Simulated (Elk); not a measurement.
# Si: equation of state with PBEsol

Si:

```xyz
2
Lattice="-2.3714 2.3714 1.3293 2.3714 -2.3714 1.3293 2.3714 2.3714 -1.3293" Properties=species:S:1:pos:R:3 pbc="T T T"
Si    0.0000    0.0000    1.3293
Si    2.3714    0.0000    0.6646
```

This isn't the form of Si at room conditions, which is diamond.

- Program: Elk 11.2.3 (patched build)
- Task: equation of state
- Functional: PBEsol
- Potentials or basis: APW+lo converged
- rgkmax: 10
- k mesh: 11 × 11 × 11
- Occupations: fermi-dirac, width 0.05 eV
- Spin: no spin polarisation

```json
{
 "Equilibrium volume": "15.04 Å³/atom",
 "Bulk modulus at fixed shape and positions": "115 GPa",
 "Pressure derivative of the bulk modulus": "4.6"
}
```

Energy against volume, from the lowest point:
| volume (Å³/atom) | energy (meV/atom) |
| --- | --- |
| 14.053 | 26.45 |
| 14.352 | 12.30 |
| 14.651 | 3.67 |
| 14.950 | 0.00 |
| 15.249 | 0.77 |
| 15.548 | 5.51 |
| 15.847 | 13.79 |

All runs of the series together: 13 min on 2 threads of Arm Neoverse V2, on a shared host.

Caveat: the cell was scaled at fixed shape and fractional positions, which overstates the stiffness of a crystal with free parameters, most of all of layers and chains.
